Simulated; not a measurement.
**ZnO: from a migration barrier to a jump rate**

Level of theory: DFT PBEsol, scalar-relativistic, plane waves, PAW. The runs took a 420 eV cutoff, a Γ-centred 4×4×4 mesh and Gaussian smearing (0.05 eV). No spin polarisation.

In a supercell of 16 sites an atom of O jumps into a neighbouring O vacancy, a = 3.22 Å from site to site in the perfect crystal, with a cell charge of +2 (uniform background, no finite-size correction; the gap has closed on this mesh at the top of the path, so the charge state is nominal there). A nudged elastic band with 1 inner image puts the highest image 0.760 eV above the start and 0.760 eV above the end. No image climbed, so the top of the path can lie higher. Take it as the barrier; the order of the saddle wasn't checked, and the cell is small.

With an assumed attempt frequency of 10¹³ s⁻¹, how often does the jump happen, and how fast does the vacancy diffuse?

Transition-state theory gives Γ = ν exp(−E/k_BT), and one such jump direction contributes Γa²/6 to the vacancy's diffusion coefficient averaged over directions:

```csv
T (K),E/k_BT,Γ (1/s),Γa²/6 (cm²/s)
300,29.4,1.7 × 10^0,3.0 × 10^-16
600,14.7,4.2 × 10^6,7.2 × 10^-10
1000,8.8,1.5 × 10^9,2.6 × 10^-7
1500,5.9,2.8 × 10^10,4.8 × 10^-6
```

The rate reaches one jump a second at T = E/(k_B ln 10¹³) = 295 K. The number of equivalent jumps multiplies D if they link up through the crystal; a hop between two sites alone gives no long-range diffusion, which then waits on a higher barrier. In either case the atoms' own diffusion carries the vacancy concentration and a correlation factor besides. Rows above the melting point are formal, and so are rows where E/k_BT falls under about 3, since the theory needs rare jumps.

How much does an error of 0.1 eV in the barrier matter?

It multiplies the rate by exp(0.1 eV/k_BT): 48 at 300 K and 3.2 at 1000 K, more than the usual doubt about ν at low temperature.

Wall-clock times: PBEsol cell relaxation (2 atoms), 16 s on 2 threads of Arm Neoverse V1; PBEsol path search (15 atoms), 2.9 min on 4 threads (processor not recorded). Launch command of the longer: `dft run input.yaml --threads 4 --pin off --max-ram 9216MiB --backend cpu --events-out ev --progress --plain --runs-dir out`. Each time covers all that its run computed. Some hosts were shared, so the times are rough. The program was a development build.
